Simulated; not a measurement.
**YSF (P4/nmm): zone-centre phonons and dielectric response**

Perturbation theory with PBEsol on the PBEsol cell, ground state and force constants on a 6×6×4 mesh. The values are computed, spin-unpolarised, and not measurements.

Space group P4/nmm (No. 129), tetragonal; a = 3.736 Å, c = 6.772 Å in the conventional setting, 15.75 Å³ an atom. Y is surrounded by 4 F at 2.42 Å and 5 S at 2.78–2.81 Å; S is surrounded by 5 Y at 2.78–2.81 Å; F is surrounded by 4 Y at 2.42 Å.

```cif
data_structure
_symmetry_space_group_name_H-M 'P 1'
_symmetry_Int_Tables_number 1
_cell_length_a 3.7359
_cell_length_b 3.7359
_cell_length_c 6.7721
_cell_angle_alpha 90.000
_cell_angle_beta 90.000
_cell_angle_gamma 90.000
_cell_volume 94.52
loop_
_atom_site_label
_atom_site_type_symbol
_atom_site_fract_x
_atom_site_fract_y
_atom_site_fract_z
_atom_site_occupancy
Y1 Y 0.00000 0.50000 0.22716 1
Y2 Y 0.50000 0.00000 0.77284 1
S1 S 0.00000 0.50000 0.64281 1
S2 S 0.50000 0.00000 0.35719 1
F1 F 0.00000 0.00000 0.00000 1
F2 F 0.50000 0.50000 0.00000 1
```

Optical modes without the longitudinal term:

| ω (cm⁻¹) | degeneracy | IR intensity, summed over the level ((D/Å)²/amu) |
| --- | --- | --- |
| 112 | 2 | 0.00 |
| 201 | 2 | 7.53 |
| 215 | 1 | 0.00 |
| 223 | 1 | 18.57 |
| 230 | 2 | 36.89 |
| 264 | 2 | 0.00 |
| 265 | 1 | 0.00 |
| 282 | 1 | 0.00 |
| 331 | 2 | 0.00 |
| 358 | 1 | 4.61 |

The zone-centre optical frequencies run from 112 to 358 cm⁻¹, none imaginary (the rest of the zone wasn't tested). With the long-range field the highest mode reaches 430 cm⁻¹. By the program's warning the force constants, and with them frequencies and ε⁰, aren't converged on this mesh. Of the real levels 4 are infrared active, the strongest at 230 cm⁻¹.

The electronic dielectric tensor ε∞ is 6.63 along x and y, 4.94 along z. With the ions relaxed, ε⁰ is 16.6 along x and y, 14.2 along z. Born charges, averaged over directions: Y +3.86, S -2.18, F -1.68 e.

For comparison, on the r2SCAN cell the mean ε∞ is 5.33 with r2SCAN (ground state on 6×6×4; least gap 1.77 eV in its run on 8×8×4 and the special points), 5.85 with PBE (ground state on 6×6×4; least gap 1.35 eV in its run on 8×8×4 and the special points).

The runs are scalar-relativistic, without spin-orbit coupling.

Run times: 8 timed runs behind this needed 3 to 69 s of wall time each (median 14 s), on 4 threads of Arm Neoverse V2. Of these: PBE band structure (6 atoms), 3 s; r2SCAN single point (6 atoms), 5.6 s; PBE relaxation (6 atoms), 7.3 s; PBEsol relaxation (6 atoms), 12 s; r2SCAN relaxation (6 atoms), 15 s; PBEsol phonon run, 64 s. Launch command: `dft run input.yaml --threads 4 --pin off --max-ram 5529MiB --backend cpu --events-out ev --progress --plain --runs-dir out`. This isn't a like-for-like benchmark. The hosts were shared, and the program was a development build.
